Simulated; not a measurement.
The elements of this relaxed trial crystal are hidden behind letters.

```
lattice vectors (Å)
   2.4845    0.0000    0.0000
   0.0000    2.4845    0.0000
   0.0000    0.0000    2.4845
fractional positions
X 0.0000 0.0000 0.0000
Z 0.5000 0.5000 0.5000
```

Method: DFT PBE, scalar-relativistic, plane waves, PAW. Cutoff 420 eV, Γ-centred 22×22×22 mesh (2-atom cell), Gaussian smearing of 0.10 eV, collinear spin.

```
Space group                                 : Pm-3m (No. 221)
Conventional cell                           : a = 2.484 Å
Volume per atom                             : 7.67 Å³
Density                                     : 7.22 g/cm³
Formation energy                            : −0.10 eV/atom
Gap on the 22×22×22 mesh of the 2-atom cell : 0 eV (a metal)
Net moment per atom                         : 0.00 μB
```

Energies are uncorrected and count from the elements' standard states at the same level.

Q: X is a d-block element of period 4 and Z is a p-block element of period 2. Which elements are they?

A: X = Fe, Z = B, so the formula is FeB, here in the caesium chloride type. Density times volume gives a mean mass of 7.22 × 7.67/1.6605 = 33.3 u per atom, and this set has 33.3 u. Among the elements that the hints allow, noble gases aside, only these give it. Fe is surrounded by 8 B at 2.15 Å and 6 Fe at 2.48 Å; B is surrounded by 8 Fe at 2.15 Å and 6 B at 2.48 Å.

A structure relaxed within its symmetry needn't be a true minimum. Another cell of FeB relaxed alike, in Cmcm (a Materials Project cell), lies 277 meV/atom lower, so this cell isn't the stable form at this level.

Wall time of the runs, where recorded: PBE single point (2 atoms), 1.4 s; PBE cell relaxation (3 runs, 2 to 4 atoms), 7.7 s to 8 min each. They ran on one thread of Intel Xeon Platinum 8488C (Sapphire Rapids). Launch command: `dft run input.yaml --threads 1 --pin off --max-ram 2560MiB --backend cpu --events-out ev --progress --plain --runs-dir out`. Each time covers all that its run computed. The hosts were shared, and the program was a development build.
